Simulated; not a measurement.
## SrTl under pressure: fit and missing row

SrTl, Pm-3m, a = 4.112 Å. The structure is a COD entry; whether it is the stable form wasn't checked. The program: PBE, PAW, 420 eV, Γ-centred 10×10×10 mesh on 2 atoms, Gaussian smearing 0.10 eV; no spin polarisation. Cell and atoms are relaxed at each pressure, and no other structure is tried, so the rows at high pressure may lie past a change of phase.

```tsv
V (Å³/atom)	P (GPa)
?	39.96
24.535	20.01
27.595	9.99
30.247	4.95
32.520	2.03
34.761	0.04
38.474	-2.00
```

Problem. Take V0 = 34.761 Å³/atom, count pressures from its P0 = 0.04 GPa, fit the third-order Birch–Murnaghan form to the other rows, and predict the missing volume.

Solution. With the Eulerian strain f = ½[(V0/V)^(2/3) − 1] and y = (P − P0)/[3f(1 + 2f)^(5/2)], the form is the line y = B0 + 1.5 B0 (B0′ − 4) f. Rows (f, y): 0.13073, 28.50; 0.08319, 27.10; 0.04858, 26.70; 0.02271, 26.10; -0.03271, 24.60. Means f = 0.05050, y = 26.600; Σ(Δf)² = 0.01521, ΣΔfΔy = 0.3489; the slope is their ratio. y = 25.44 + 22.95 f GPa, so B0 = 25.4 GPa and B0′ = 4 + 2 × (22.95)/(3 × 25.44) = 4.60. P = 39.96 GPa is met at f = 0.19515 (y = 29.919), so V = V0 (1 + 2f)^(−3/2) = 21.205 Å³/atom. The run gave 21.220 Å³/atom, so the fit is 0.015 Å³/atom too low, within the rms miss on the fitted rows (0.019 Å³/atom). The form still works here, 91 % of the fitted range beyond its end.

The mesh isn't the same in all rows (10×10×10, 12×12×12). Spin–orbit coupling is left out, which can shift energies with elements as heavy as these.

Time and hardware: 7 of the runs behind this (inputs of 2 atoms) took 12 to 37 s of wall time each (median 21 s), on one thread of Intel Xeon at 2.5 GHz (Skylake/Cascade Lake), where recorded. Of these: PBE cell relaxation, 37 s. Launch command of the longest: `dft run input.yaml --threads 1 --pin off --max-ram 2560MiB --backend cpu --events-out ev --progress --plain --runs-dir out`. Some hosts were shared, so the times are rough. The program was a development build.
